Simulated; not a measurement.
Runs of the program on In. It takes space group R-3m (No. 166, trigonal). Conventional cell: a = 3.339 Å, b = 3.339 Å, c = 24.622 Å, α = 90.00°, β = 90.00°, γ = 120.00°. In (site symmetry 3m) is surrounded by 12 In at 3.34 to 3.35 Å. Around In (site symmetry -3m) lie 12 In at 3.34 to 3.35 Å. This isn't the form of In at room conditions, which is tetragonal.

```csv
task,level,potentials or basis,spin,k mesh,cutoff (eV),basis error allowed,pressure (GPa),V0 of scaled cells (Å³/atom),B0 (GPa),largest force (eV/Å)
equation of state,PBEsol,"all-electron LAPW, scalar-relativistic",off,9 × 9 × 9,-,0.001 eV/atom,-,(b),43,-
band structure,PBEsol,"all-electron LAPW, scalar-relativistic",off,7 × 7 × 7,154,0.002 eV/atom,(a),-,-,0.01
equation of state,r2SCAN,"all-electron LAPW, scalar-relativistic",off,9 × 9 × 9,-,0.002 eV/atom,-,26.44,40,-
band structure,PBEsol,"all-electron LAPW, scalar-relativistic",off,9 × 9 × 9,154,0.002 eV/atom,-1.1,-,-,0.02
band structure,LDA,"all-electron LAPW, scalar-relativistic",off,9 × 9 × 9,154,0.002 eV/atom,-2.7,-,-,0.03
band structure,r2SCAN,"all-electron LAPW, scalar-relativistic",off,9 × 9 × 9,154,0.002 eV/atom,0.0,-,-,0.01
single point,PBEsol,"all-electron LAPW, scalar-relativistic",off,9 × 9 × 9,167,0.001 eV/atom,-1.1,-,-,0.02
band structure,PBEsol,"all-electron LAPW, relativistic spinors","SOC, no magnetisation",7 × 7 × 7,154,0.002 eV/atom,-1.4,-,-,0.01
```

Alike in all rows: cell as given; smearing fermi-dirac 0.05 eV.

Question: Fill in the values left out.

Answer: (a) -1.3; (b) 25.70.

Caveats: the cell was scaled at fixed shape and fractional positions, which overstates the stiffness of a crystal with free parameters, most of all of layers and chains (some runs); the k mesh is thin for a metal, which can move the energy by tens of meV per atom (some runs).

Not every run made on this cell is shown here.

Wall-clock times with 3 atoms in the input: PBEsol band structure (2 runs), 9.5 to 18 s each; PBEsol single point, 18 s; LDA band structure, 18 s; r2SCAN band structure, 22 s; PBEsol band structure with spin-orbit coupling, 95 s; PBEsol equation of state, 2 min; r2SCAN equation of state, 2.6 min. They ran on 2 threads of Arm Neoverse V1 or Arm Neoverse V2. Each time covers all that its run computed. The hosts were shared with other jobs. The program was a development build.
